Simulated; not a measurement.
MgSb2O6 — ¹⁷O NMR of the central transition

Cell: a COD entry, ions relaxed with PBE at fixed cell.

Space group P4_2/mnm (No. 136); a = 4.6300, c = 9.2100 Å.

| site | Wyckoff | site symmetry | x | y | z |
| --- | --- | --- | --- | --- | --- |
| Mg | 2a | m.mm | 0.0000 | 0.0000 | 0.0000 |
| Sb | 4e | 2.mm | 0.0000 | 0.0000 | 0.3326 |
| O7 | 4f | m.2m | 0.3069 | 0.3069 | 0.0000 |
| O11 | 8j | ..m | 0.3026 | 0.3026 | 0.3302 |

One atom of each set is listed.

Computed with an electronic-structure code: DFT, PBE, plane waves and PAW, scalar-relativistic, 420 eV cutoff, Γ-centred 5×5×3 k-points, Fermi–Dirac smearing 0.02 eV.

¹⁷O has I = 5/2 and Q = -25.58 mb (Pyykkö 2018); at 35.2 T its Larmor frequency is ν₀ = 203.3 MHz. Only the quadrupole interaction is simulated: positions count from each site's isotropic chemical shift, and J coupling is left out, as are shift anisotropy and dipolar coupling, which fast spinning averages.

**Question.** Simulate the second-order pattern (fast magic-angle spinning, Gaussian broadening 0.07 kHz) of site O7 (2 Sb at 1.99 Å, 1 Mg at 2.01 Å).

**Answer.** The calculation gives C_Q = 6.51 MHz and η = 0.88, so ν_Q = 0.976 MHz and the centre of gravity lies at -7.76 ppm (-1.58 kHz).

| offset (kHz) | height |
| --- | --- |
| -3.727 | 0 |
| -3.600 | 0 |
| -3.473 | 7 |
| -3.346 | 14 |
| -3.219 | 18 |
| -3.092 | 19 |
| -2.965 | 20 |
| -2.838 | 21 |
| -2.711 | 22 |
| -2.584 | 23 |
| -2.457 | 24 |
| -2.330 | 26 |
| -2.203 | 29 |
| -2.075 | 33 |
| -1.948 | 65 |
| -1.821 | 100 |
| -1.694 | 96 |
| -1.567 | 95 |
| -1.440 | 68 |
| -1.313 | 57 |
| -1.186 | 49 |
| -1.059 | 44 |
| -0.932 | 41 |
| -0.805 | 37 |
| -0.678 | 35 |
| -0.551 | 33 |
| -0.424 | 31 |
| -0.297 | 30 |
| -0.170 | 28 |
| -0.043 | 21 |
| 0.084 | 1 |
| 0.211 | 0 |

At this cell the PBE pressure is 12 GPa, so with PBE the cell would grow if it were relaxed. The entry's cell may itself be off. Without spin–orbit coupling (the program notes it for Sb) the gradients can shift by some per cent, and by up to a factor of two, as the program warns.

Time and hardware: the run behind this (18 atoms in its input) needed 40 s on one thread of Intel Xeon 6975P-C (Granite Rapids). The command was `dft run input.yaml --threads 1 --pin off --max-ram 2560MiB --backend cpu --events-out ev --progress --plain --runs-dir out`. The host was shared with other jobs. The program was a development build.
